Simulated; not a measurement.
LaS, 2 atoms in the cell. The structure is cubic, space group Fm-3m (No. 225). Conventional cell: a = 5.854 Å, b = 5.854 Å, c = 5.854 Å, α = 90.00°, β = 90.00°, γ = 90.00°. La (site symmetry m-3m) has 6 S at 2.93 Å as nearest neighbours. S (site symmetry m-3m) has 6 La at 2.93 Å as nearest neighbours. 

```yaml
Program: an electronic-structure code
Task: single point
Functional: PBE
Potentials_or_basis: all-electron LAPW, relativistic spinors
Cutoff: 156 eV (chosen from the basis error)
Basis_error_allowed: 0.002 eV/atom
k_mesh: 6 × 6 × 6
Occupations: fermi-dirac, width 0.1 eV
Spin: spin-orbit coupling, no magnetisation
Hubbard_terms: La f U = 7 eV
Start_of_the_occupations: auto
Double_counting: fll
Hubbard_projectors: ortho-atomic
```

Potentials or basis: all-electron LAPW, relativistic spinors.

Command:

```bash
$ dft run input.yaml --threads 2 --pin off --max-ram 5120MiB --backend cpu --events-out ev --progress --plain --runs-dir out
```

Hardware: 2 threads of AMD EPYC 9R45 96-Core Processor (Zen 5), on a shared host.

**Question.** Estimate the wall time of this run.

**Answer.** Wall time 7 s on 2 threads of AMD EPYC 9R45 96-Core Processor (Zen 5) (shared host), peak memory 0.42 GiB. Counts: scf iterations 8, plane waves 229, k points 16, bands 52.
